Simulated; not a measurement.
Computed with an electronic-structure code (plane waves, PAW, 420 eV cutoff): PBE, scalar-relativistic, collinear spin, 8×8×4 k-mesh, Gaussian smearing of 0.05 eV; PAW files: the program's generated set soft_2.

A compound XMg2Sb2 has these computed properties.

- Space group: P-3m1 (No. 164)
- Conventional cell: a = 4.726 Å, b = 4.726 Å, c = 7.672 Å, α = 90.00°, β = 90.00°, γ = 120.00°
- Volume: 29.67 Å³/atom
- Band gap: zero (metallic)
- Density of states at the Fermi level: about 0.1 states/(eV·atom)
- Magnetic state: ferromagnetic
- Site spin moments: X 6.87 μB
- Spin moment of the cell: 7.00 μB
- Bader charges: X 1.29; Mg 1.47; Sb -2.12 e
- f electrons (orthogonalised atomic orbitals): X 6.93
- Formation energy from the elements (0 K, uncorrected): -0.75 eV/atom
- Bulk modulus (Birch–Murnaghan): 38 GPa
- Pressure derivative B0′: 4.1

Sites: X on 1a, Mg on 2d, Sb on 2d.

Q: Which element is X?
A. Sm
B. Eu
C. Tb
D. Gd

A: B. X is Eu, so the compound is EuMg2Sb2.

The chain of runs began from a cell as deposited in COD, expanded in volume.

Semilocal functionals without a Hubbard U often give a metal, as here, for f-electron compounds that are insulators. These numbers lack spin–orbit coupling. The run wasn't fully tested for a lower electronic state. Site moments are of spin, integrated over atomic spheres.

Run times: 8 of the runs behind this (inputs of 5 atoms) took 37 to 59 s of wall time each (median 40 s), on 4 threads of Arm Neoverse V2. Launch command: `dft run input.yaml --threads 4 --pin off --max-ram 7168MiB --backend cpu --events-out ev --progress --plain --runs-dir out`. The hosts were shared, and the program was a development build.
